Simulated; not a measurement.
**CsAu under changes of volume**

One of the cells (38.600 Å³/atom); the others are scaled copies at fixed shape and fractional positions:

```
Au Cs
1.0
     4.25800    0.00000    0.00000
     0.00000    4.25800    0.00000
     0.00000    0.00000    4.25800
Au Cs
1 1
Direct
  0.00000 0.00000 0.00000
  0.50000 0.50000 0.50000
```

| Property | Result |
| --- | --- |
| Program | unnamed code |
| Functional | PBEsol |
| Potentials or basis | built-in PAW |
| Cutoff | 420 eV (not typed: the program's choice for these potentials) |
| k mesh | 6 × 6 × 6 |
| Occupations | fermi-dirac, width 0.05 eV |
| Spin | no spin polarisation |

```tsv
volume (Å³/atom)	energy over the lowest point (meV/atom)	pressure (GPa)	gap on the mesh (eV)
36.284	0.00	-0.1	0.80
37.056	1.11	-0.4	0.83
37.828	?	?	?
38.600	7.07	-0.8	0.89
39.372	11.62	-1.0	0.92
40.144	17.04	-1.2	0.95
40.916	23.21	-1.4	0.97
```

Task: What does the run at 37.828 Å³/atom give?

Result: Energy over the lowest point 3.52 meV/atom; pressure -0.6 GPa; gap on the mesh 0.86 eV.

Worked out: A Birch-Murnaghan fit of order 3 (a polynomial in V^(-2/3)) to the other rows has its minimum at 36.08 Å³/atom, just outside them, with B0 = V·E''(V) = 15.0 GPa and B' = 5.2. It gives 3.52 meV/atom at 37.828 Å³/atom, against the run's 3.52, and -dE/dV = -0.6 GPa, against -0.6. A straight line through the other rows of the gap, of slope 1.44 eV per unit of ln V, gives 0.86 eV, against the run's 0.86.

Energies are extrapolated to zero smearing.

Caveats: spin-orbit coupling is left out, which moves the levels of the heavy elements; the PAW data sets come from PBE, with cores solved anew for the run's functional, which leaves a small shift of forces and pressure.

A mesh can miss the band edges.

Timing: 7 timed runs behind this (PBEsol single point; inputs of 2 atoms) needed 1 to 1.4 s of wall time each (median 1.1 s), on 2 threads of Arm Neoverse V1. Launch command: `dft run input.yaml --threads 2 --pin off --max-ram 5632MiB --backend cpu --events-out ev --progress --plain --runs-dir out`. The hosts were shared, so the times are rough. The program was a development build.
